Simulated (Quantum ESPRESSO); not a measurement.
The system is NiPt.

```
Pt Ni
1.0
     2.70994    0.00000    0.00000
     0.00000    2.70994    0.00000
     0.00000    0.00000    3.57832
Pt Ni
1 1
Direct
  0.00000 0.00000 0.00000
  0.50000 0.50000 0.50000
```

The cell comes from a database or a generator and needn't be the stable form of this composition.

Base run:

- Program: Quantum ESPRESSO 7.5
- Functional: PBEsol
- Potentials or basis: GBRV 1.5 PBEsol
- Cutoff: 612 eV
- Density cutoff: 4898 eV
- k mesh: 8 × 8 × 7
- Occupations: fermi-dirac, width 0.05 eV
- Spin: collinear spin, ferromagnetic start
- Starting moments: [0.0, 1.0] μB
- Hubbard terms: Ni d U = 3 eV, Pt d U = 3 eV

Its results: band gap on the k mesh none (metal or under the smearing width); pressure 0.5 GPa; net moment 1.29 μB per cell; site moments Pt +0.34; Ni +1.03 μB.

The run is repeated on the same cell with these changes: hubbard terms from Ni d U = 3 eV, Pt d U = 3 eV to none. What comes out?

Band gap on the k mesh none (metal or under the smearing width); pressure -5.9 GPa; net moment 1.11 μB per cell; site moments Pt +0.35; Ni +0.80 μB.

Caveats: the U is typed as a test and isn't derived for this compound (some runs).

Wall-clock times with 2 atoms in the input: PBEsol+U single point, 37 s; PBEsol single point, 38 s. They ran on 2 MPI ranks of AMD EPYC 7R43 (Zen 3). Launch command: `OMP_NUM_THREADS=1 mpirun -n 2 pw.x -nk 2 -in pw.in > pw.out`. Each time covers all that its run computed. The hosts were shared with other jobs.
